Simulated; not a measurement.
# HgTe: levels along high-symmetry lines

```
Hg Te
1.0
     0.00000    3.22350    3.22350
     3.22350    0.00000    3.22350
     3.22350    3.22350    0.00000
Hg Te
1 1
Direct
  0.00000 0.00000 0.00000
  0.75000 0.75000 0.75000
```

Atoms are numbered in the order listed.

Conventional cell: a = 6.447 Å, b = 6.447 Å, c = 6.447 Å, α = 90.00°, β = 90.00°, γ = 90.00°. Hg (atom 1) has 4 Te at 2.79 Å as nearest neighbours. Te (atom 2) has 4 Hg at 2.79 Å as nearest neighbours.

The cell is COD entry 1539232, as deposited and not checked against the literature; nothing was relaxed.

No spin–orbit coupling, which matters for the heavy atoms here.

Method: DFT, r2SCAN, all-electron LAPW, scalar-relativistic.

Settings: a Γ-centred 9×9×9 k mesh, Fermi–Dirac smearing of 0.05 eV, basis error target 0.5 meV/atom, no spin polarisation.

Points in fractions of the reciprocal vectors of this cell: Γ (0, 0, 0), X (-0.5, -0.5, 0), U (-0.375, -0.375, 0.25), K (-0.375, 0, 0.375), L (0, 0, 0.5), W (-0.5, -0.25, 0.25). The path joins them by straight lines in the order Γ–X–U–K–Γ–L–W–X; legs that retrace an earlier one aren't tabulated. Energies are in eV from the Fermi level.

Problem. List the levels at U between -8 and 6 eV.

Solution. -7.55, -7.46, -7.31, -7.16, -6.60, -5.71, -3.11, -2.04, 2.43, 4.25.

Problem. List the levels at Γ between -8 and 6 eV.

Solution. -7.77 (×3), -7.19 (×2), -0.44, -0.06 (×3), 4.51 (×3).

Problem. List the levels at X between -8 and 6 eV.

Solution. -7.56, -7.40 (×2), -7.12, -6.69, -5.68, -2.45 (×2), 2.04, 2.67.

Problem. What is the band gap?

Solution. None at this level of theory (metallic, semimetallic, or a small gap that the functional closes).

Cost: the run behind this (2 atoms in its input) took 60 s of wall time on one thread of Arm Neoverse V2, with a peak memory of 0.47 GiB. Command: `dft run input.yaml --threads 1 --pin off --max-ram 2048MiB --backend cpu --events-out ev --progress --plain --runs-dir out`. The host was shared, so the time is rough. The program was a development build.
